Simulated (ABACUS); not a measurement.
Crystal: Ti2C.

```xyz
3
Lattice="1.5407 0.8895 4.8138 -1.5407 0.8895 4.8138 0.0000 -1.7790 4.8138" Properties=species:S:1:pos:R:3 pbc="T T T"
Ti    0.0000    0.0000   10.8960
Ti    0.0000    0.0000    3.5453
C     0.0000    0.0000    7.2207
```

The cell comes from a database or a generator and needn't be the stable form of this composition.

| Quantity | Value |
| --- | --- |
| Program | ABACUS 3.10.1 |
| Task | single point |
| Functional | PBE |
| Potentials or basis | PseudoDojo NC SR 0.4.1 PBE standard |
| Cutoff | 1143 eV |
| Density cutoff | 4572 eV |
| Basis | plane waves |
| k mesh | 10 × 10 × 10 |
| Occupations | fermi-dirac, width 0.05 eV |
| Spin | no spin polarisation |

On this cell: pressure 0.7 GPa; largest force 0.024 eV/Å; band gap on the k mesh none (metal or under the smearing width).

The same run follows on a disturbed copy (atoms moved at random, drawn with an rms of 0.05 Å):

```
Ti C
1.0
     1.54070    0.88952    4.81377
    -1.54070    0.88952    4.81377
     0.00000   -1.77905    4.81377
Ti C
2 1
Direct
  0.75055 0.74641 0.76767
  0.26102 0.24911 0.22801
  0.50743 0.50299 0.49578
```

**Question.** What changes?

**Answer.** The energy (extrapolated to zero smearing) moves by +8.4 meV/atom; pressure 0.9 GPa; largest force 0.586 eV/Å; band gap on the k mesh none (metal or under the smearing width).

Forces in eV/Å, atoms in the order of the input:
```
Ti   0.028  0.578  0.094
Ti  -0.115 -0.443  0.161
C    0.087 -0.135 -0.255
```

Stress tensor (GPa, compression positive):
```
-0.68 -0.19 -0.54
-0.19  2.06 -3.65
-0.54 -3.65  1.18
```

Caveats: there are fewer bands than atomic start orbitals, so a level may be missed at k points of high symmetry.

Run times: of two timed runs behind this (PBE single point; inputs of 3 atoms), the shorter took 2.4 min of wall time and the longer 11 min, on 4 MPI ranks of AMD EPYC 7R13 (Zen 3). Launch command: `OMP_NUM_THREADS=1 mpirun -np 4 abacus > log`. The hosts were shared, so the times are rough.
